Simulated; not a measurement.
## Ti3C2: a faulty run and its cure

Intended: Ti3C2, PBE, plane waves and PAW. The input:

```yaml
crystal:
  lattice:
    - [3.0666049652, 0.0, 0.0]
    - [-1.5333024826, 2.6557578032, 0.0]
    - [0.0, 0.0, 15.11715007]
  atoms:
    - { symbol: Ti, position: [0.3333333333, 0.6666666667, 0.84387771] }
    - { symbol: Ti, position: [0.6666666667, 0.3333333333, 0.34387771] }
    - { symbol: Ti, position: [0.6666666667, 0.3333333333, 0.15612229] }
    - { symbol: Ti, position: [0.3333333333, 0.6666666667, 0.65612229] }
    - { symbol: Ti, position: [0.0, 0.0, 0.0] }
    - { symbol: Ti, position: [0.0, 0.0, 0.5] }
    - { symbol: C, position: [0.6666666667, 0.3333333333, 0.91410376] }
    - { symbol: C, position: [0.3333333333, 0.6666666667, 0.41410376] }
    - { symbol: C, position: [0.6666666667, 0.3333333333, 0.58589624] }
    - { symbol: C, position: [0.3333333333, 0.6666666667, 0.08589624] }
basis:
  ecutwfc: 420
kpoints:
  mp_grid: { grid: [12, 12, 4] }
hamiltonian:
  xc: pbe
scf:
  occupations: { method: fixed }
output:
  forces: true
  stress: true
  eigenvalues: true
```

Command:

```bash
dft run input.yaml --threads 2 --pin off --max-ram 5120MiB --backend cpu --events-out ev --progress --plain --runs-dir out
```

The program printed (HF is the Harris–Foulkes energy, dr2 the density residual in eV):

```text
Pseudopotential: Ti, paw, valence charge 12, recommended cutoff 420 eV (normal)
Pseudopotential: C, paw, valence charge 4, recommended cutoff 420 eV (normal)
Crystal: 10 atoms, lattice volume = 123.116 Å³
Basis set: ecut = 420 eV, 2379 PW (Γ), exchange–correlation on 48×48×216 points (8 copies of the dense FFT grid, shifted against one another)
Bands: 54, of which v1, the nominal top of the filled ones, is band 44 counted from 1 (43 counted from 0)
Symmetry: 24 space group operations
Space group: P63/mmc (ITA 194), of the structure as read, at distance tolerance 5.0e-5 Å
k-points: 57 of 576
Initial density: superposition of atomic densities, corrected by the library's trained network
SCF iter   1: HF=-16008.749187 eV  Δρ=7.91e-3  dr2=9.31e-2
SCF iter   2: HF=-16008.742384 eV  Δρ=4.69e-3  dr2=2.69e-2
SCF iter   3: HF=-16008.741668 eV  Δρ=2.79e-3  dr2=1.23e-2
SCF iter   4: HF=-16008.741552 eV  Δρ=6.60e-4  dr2=6.06e-4
SCF iter   5: HF=-16008.741562 eV  Δρ=3.27e-4  dr2=1.42e-4
SCF iter   6: HF=-16008.741543 eV  Δρ=9.66e-5  dr2=7.04e-6
SCF iter   7: HF=-16008.741425 eV  Δρ=1.99e-5  dr2=3.30e-7
SCF iter   8: F=-16008.741425 eV  HF=-16008.741425 eV  Δρ=4.98e-6  dr2=4.80e-8
WARN: a fill by count may have filled part of one level: at k-index 1 the highest filled band, 13.972139 eV, and the lowest empty band, 13.972139 eV, stand 3.553e-15 eV apart, within the solve's uncertainty, 3.162e-4 eV. If they are one level, whatever splits it, however little, can move the result …
SCF 1 converged in 8 iterations: F = -16008.741425 eV  dr2 = 4.80e-8
SCF converged after 8 iterations
Free energy (F): -16008.741425 eV
E sigma→0 (E₀):  -16008.741425 eV
Fermi energy:    13.972139 eV
--- Forces (eV/Å), atoms counted from 1 ---
  atom   1  Ti    -0.00000000     0.00000000    -0.00317674
  atom   2  Ti    -0.00000000    -0.00000000    -0.00317674
  atom   3  Ti    -0.00000000    -0.00000000     0.00317674
  atom   4  Ti    -0.00000000     0.00000000     0.00317674
  atom   5  Ti    -0.00000000    -0.00000000     0.00000000
  atom   6  Ti    -0.00000000    -0.00000000     0.00000000
  atom   7  C      0.00000000    -0.00000000     0.03823293
  atom   8  C      0.00000000     0.00000000     0.03823293
  atom   9  C     -0.00000000    -0.00000000    -0.03823293
  atom  10  C      0.00000000     0.00000000    -0.03823293
--- Stress (GPa, compression-positive) ---
        0.566957       0.000000      -0.000000
        0.000000       0.566957       0.000000
       -0.000000       0.000000       1.065467
  P = ⅓ Tr σ = 0.7331 GPa (7.331 kbar)
```

Question: What is the cause?
A. A smearing wider than the gap allows
B. Fixed occupations on a metal
C. No empty bands beside a smearing
D. A relaxation cut at too few steps
E. A functional's name that the program doesn't know

Answer: B. Bands cross the Fermi level, so no fixed count of filled bands holds at every k-point. The cure is a smearing.

The change to the input:

```diff
 scf:
-  occupations: { method: fixed }
+  occupations: { method: gaussian, width: 0.1 }
```

The mended run converges, with no gap, a pressure of 0.72 GPa. The faulty run's energy lay 7.39 meV per atom higher. The faulty run also carried warnings: band overlap at count; metallic iterate.

Time of the mended run: 22 s on 2 threads of Intel(R) Xeon(R) Processor @ 2.70GHz (shared host), peak memory 0.64 GiB.